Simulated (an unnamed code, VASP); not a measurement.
Given: the input of a run of the unnamed code on BP.

input.yaml

```yaml
crystal:
  lattice:
    - [3.1883156361, 0.0, 0.0]
    - [-1.5941578181, 2.7611623362, 0.0]
    - [0.0, 0.0, 5.29007353]
  atoms:
    - { symbol: P, position: [0.3333333333, 0.6666666667, 0.37459266] }
    - { symbol: P, position: [0.6666666667, 0.3333333333, 0.87459266] }
    - { symbol: B, position: [0.3333333333, 0.6666666667, 0.00040734] }
    - { symbol: B, position: [0.6666666667, 0.3333333333, 0.50040734] }
hamiltonian:
  xc: revpbe
  pseudopotentials: { kind: paw }
  dispersion: d3bj
kpoints:
  mp_grid: { grid: [7, 7, 4] }
scf:
  occupations: { method: fermi_dirac, width: 0.05 }
output:
  forces: true
  stress: true
  eigenvalues: true
relax:
  f_tol: 0.01
  max_steps: 40
  cell: { stress_tol: 0.05 }
```

Potentials or basis: unnamed-code PAW.

Run with:

```sh
$ dft run input.yaml --threads 2 --pin off --max-ram 5632MiB --backend cpu --events-out ev --progress --plain --runs-dir out
```

Q: Set up the same calculation for VASP 6.6.1. Potentials there: VASP PAW PBE potentials, release 64 (P, B).

A: As run (the cutoff follows the program's own potentials):

File INCAR:

```
SYSTEM = BP
ALGO     = Normal         ! electronic algorithm
EDIFF    = 1E-6           ! SCF threshold, eV
EDIFFG   = -0.005         ! ionic threshold
ENCUT    = 600            ! plane-wave cutoff, eV
GGA      = RE             ! functional
IBRION   = 2              ! ionic algorithm
ISIF     = 3              ! what is computed and relaxed
ISMEAR   = -1             ! smearing method
IVDW     = 12             ! dispersion correction
LASPH    = .True.         ! aspherical terms in the spheres
LCHARG   = .False.        ! write CHGCAR
LREAL    = .False.        ! projectors in reciprocal space
LWAVE    = .False.        ! write WAVECAR
NELM     = 80             ! most SCF steps
NSW      = 40             ! ionic steps
PREC     = Accurate       ! precision mode
SIGMA    = 0.05           ! smearing width, eV
```

Contents of KPOINTS:

```
k-points
0
Gamma
  7 7 4
  0 0 0
```

POSCAR

```
BP
1.0
    3.1883156361      0.0000000000      0.0000000000
   -1.5941578181      2.7611623362      0.0000000000
    0.0000000000      0.0000000000      5.2900735300
P B
2 2
Direct
    0.3333333333      0.6666666667      0.3745926600
    0.6666666667      0.3333333333      0.8745926600
    0.3333333333      0.6666666667      0.0004073400
    0.6666666667      0.3333333333      0.5004073400
```

Potentials or basis: VASP PAW PBE potentials, release 64 (P, B).

Launch:

```console
$ cat potpaw_PBE.64/P/POTCAR potpaw_PBE.64/B/POTCAR > POTCAR
$ mpirun -np 1 vasp_std > vasp.out
```

Both were run:

|  | VASP | unnamed code | unnamed code less VASP |
| --- | --- | --- | --- |
| gap on the k mesh at the Fermi level, each at its own relaxed structure (eV) | 1.17 | 1.19 | +0.024 |
| relaxed volume (Å³/atom) | 11.25 | 11.28 | +0.030 |
| relaxed cell length with the largest relative difference (Å) | 5.228 | 5.233 | +0.0052 |
| energy change over the relaxation (meV/atom) | -7 | -6 | +1.0 |

Caveats: the PAW data sets were made with another functional, which shifts forces and pressure a little (VASP); an odd mesh through Γ misses points on the zone boundary, where band edges often lie (VASP); odd divisions of the mesh miss points on the zone boundary, where band edges often lie, so the gap on the mesh can be too wide (unnamed code); the plane-wave basis is chosen anew once the cell has moved, so the energies of steps on either side of that aren't comparable (unnamed code); the PAW data sets come from PBE, with cores solved anew for the run's functional, which leaves a small shift of forces and pressure (unnamed code). As with any semilocal functional, this revPBE gap is likely too small.

Cost of the runs:

- unnamed code: 6.3 s of wall time on 2 threads of an Arm Neoverse V1, started by `dft run input.yaml --threads 2 --pin off --max-ram 5632MiB --backend cpu --events-out ev --progress --plain --runs-dir out`.

Each run was timed once on a host shared with other jobs, which can slow it. The unnamed code's time covers its whole relaxation, of 6 steps. The unnamed code was a development build. These times show the scale of the cost.
